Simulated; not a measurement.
**Ti: the effect of functional**

The system is Ti.

```
Ti
1.0
     4.50565    0.00000    0.00000
    -2.25282    3.90200    0.00000
     0.00000    0.00000    2.78805
Ti
3
Direct
  0.66667 0.33333 0.50000
  0.33333 0.66667 0.50000
  0.00000 0.00000 0.00000
```

This isn't the form of Ti at room conditions, which is hcp.

The cell isn't the ideal one: volume scaled by 0.96.

Alike in all runs:

```yaml
Program: an electronic-structure code
Task: single point
Potentials_or_basis: all-electron LAPW, scalar-relativistic
Basis_error_allowed: 0.002 eV/atom
k_mesh: 7 × 7 × 9
Occupations: fermi-dirac, width 0.05 eV
Spin: no spin polarisation
```

```csv
functional,cutoff,pressure (GPa)
LDA,248 eV (chosen from the basis error),-3.7
PBEsol,249 eV (chosen from the basis error),?
r2SCAN,249 eV (chosen from the basis error),5.1
```

Question: What does the run with functional PBEsol give?

Answer: Pressure 1.0 GPa.

Wall times with 3 atoms in the input: PBEsol single point, 8.2 s; LDA single point, 8.8 s; r2SCAN single point, 11 s. They ran on 2 threads of AMD EPYC 7R43 (Zen 3). Each time covers all that its run computed. The hosts were shared with other jobs. The program was a development build.
